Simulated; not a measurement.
What does this script print? It uses the Python package of the program (0.2.0).

The script, `optics.py`:
```python
import dft as az
import matplotlib.pyplot as plt
import numpy as np

cell = (
    az.Lattice.of([4.17686, 0.0, 0.0], [0.0, 4.17686, 0.0], [0.0, 0.0, 4.27499])
    .atom("Sr", [0.5, 0.5, 0.55898])
    .atom("Zr", [0.0, 0.0, 0.0046])
    .atom("O", [0.0, 0.0, 0.479])
    .atom("O", [0.5, 0.0, 0.95071])
    .atom("O", [0.0, 0.5, 0.95071])
)

base = (
    cell.calculation()
    .functional("pbesol")
    .basis(16 * az.Ha)
    .kpoints(6, 6, 6, center="gamma")
    .occupations(az.OccupationsMethod.FERMI_DIRAC, width=10 * az.meV)
    .scf(tolerance=1e-09)
    .optics(energy_step=0.05, nscf_kmesh=(6, 6, 6))
)
out = base.run()
spectra = out.optics()
energy, filling = np.asarray(spectra.photon_energy_ev), spectra.band_filling
gapped = filling.kind == "insulating"
eps1 = np.asarray(filling.eps1 if gapped else filling.eps1_interband)[:3].mean(axis=0)
eps2 = np.asarray(filling.eps2 if gapped else filling.eps2_interband)[:3].mean(axis=0)
print("filling:", filling.kind, "- valid up to", round(spectra.valid_up_to_ev, 2), "eV,", spectra.n_bands, "bands")
top = min(10, spectra.valid_up_to_ev)
shown = energy <= top
plt.figure(figsize=(4.8, 3.2))
plt.plot(energy[shown], eps1[shown], label="eps1")
plt.plot(energy[shown], eps2[shown], label="eps2")
plt.xlabel("photon energy (eV)")
plt.legend()
plt.tight_layout()
plt.savefig("optics.png", dpi=100)
peak = int(np.argmax(np.where(shown & (energy > 0.3), eps2, 0)))
print(f"strongest absorption at {energy[peak]:.2f} eV, eps2 = {eps2[peak]:.2f}")
if gapped:
    print("eps_inf, bands beyond those summed included:", np.round(filling.eps_inf[:3], 3))
print("f-sum electrons:", np.round(filling.get("f_sum_n_eff"), 3))
```

Running `python optics.py` prints:
```text
DeckWarning: scf.convergence.dr2_threshold = 1e-9 eV is looser than 1e-11 eV, the default for `output.optics` on PAW and all-electron files: empty levels that such a close leaves unsettled move lines of the spectra; leave scf.convergence.dr2_threshold unset, or set it to the tightest value that every SCF of the run reaches
filling: insulating - valid up to 5.46 eV, 25 bands
strongest absorption at 5.45 eV, eps2 = 5.86
eps_inf, bands beyond those summed included: [4.708 4.708 4.674]
f-sum electrons: [8.682 8.682 9.118]
```
(Warnings from the package without file and line.)

Notes:
- The run is spin-unpolarised.
- Averages over directions belong to no single polarisation, least of all in layered crystals.
- The structure comes from a database of computed cells and needn't be a stable or known phase.
- Independent-particle spectra on Kohn-Sham bands hold no excitons, and semilocal gaps are too small.
- Processor time in the engine: 42 s on 1 thread of Intel(R) Xeon(R) Processor @ 2.30GHz (shared host), peak memory 0.92 GiB.
